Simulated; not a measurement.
# LaHg$_{2}$

```
La Hg
1.0
     4.95800    0.00000    0.00000
    -2.47900    4.29375    0.00000
     0.00000    0.00000    3.64000
La Hg
1 2
Cartesian
  0.0000 0.0000 0.0000
  0.0000 2.8625 1.8200
  2.4790 1.4313 1.8200
```

Atoms are numbered in the order listed.

The cell is COD entry 1523851, as deposited and not checked against the literature; nothing was relaxed.

Spin–orbit coupling is left out, though it moves levels of the heavy atoms by tenths of an eV or more.

Levels of theory: DFT, PBE, all-electron LAPW, scalar-relativistic; DFT, PBE, PAW with the program's default frozen-core files, scalar-relativistic.

For LAPW: a Γ-centred 8×8×9 k mesh, Fermi–Dirac smearing of 0.08 eV, basis error target 1 meV/atom, no spin polarisation. PAW takes a cutoff of 420 eV at this cell. The runs share mesh, smearing and spin set-up. Values come from LAPW unless marked.

```yaml
Pressure_at_this_cell: 3.48 GPa
Density_of_states_at_the_Fermi_level_0.2_eV_bin: 2.86 states/eV per cell
Bader_charges_from_the_PAW_run: La1 +1.36, Hg2 -0.68 e
Löwdin_charges_with_0.79_e_of_the_cell_spilling_out_of_the_atomic_basis_so_their_sizes_and_signs_hang_on_that_basis: La1 -0.82, Hg2 0.80 e
Volume_per_atom: 25.83 Å³
```

Question: Give the computed value. Stress xx, yy, zz (compression positive).

Answer: 4.46, 4.46, 1.53 GPa.

Question: Predict this quantity. Band gap.

Answer: none: with an odd electron count and no spin polarisation the bands can't all be full, a metal in this set-up (spin order or a larger cell could open a gap).

Cost: of two timed runs behind this (inputs of 3 atoms), the shorter took 15 s of wall time and the longer 50 s, on one thread (processor not recorded). Launch command: `dft run input.yaml --threads 1 --pin off --max-ram 3072MiB --backend cpu --events-out ev --progress --plain --runs-dir out`. The program was a development build.
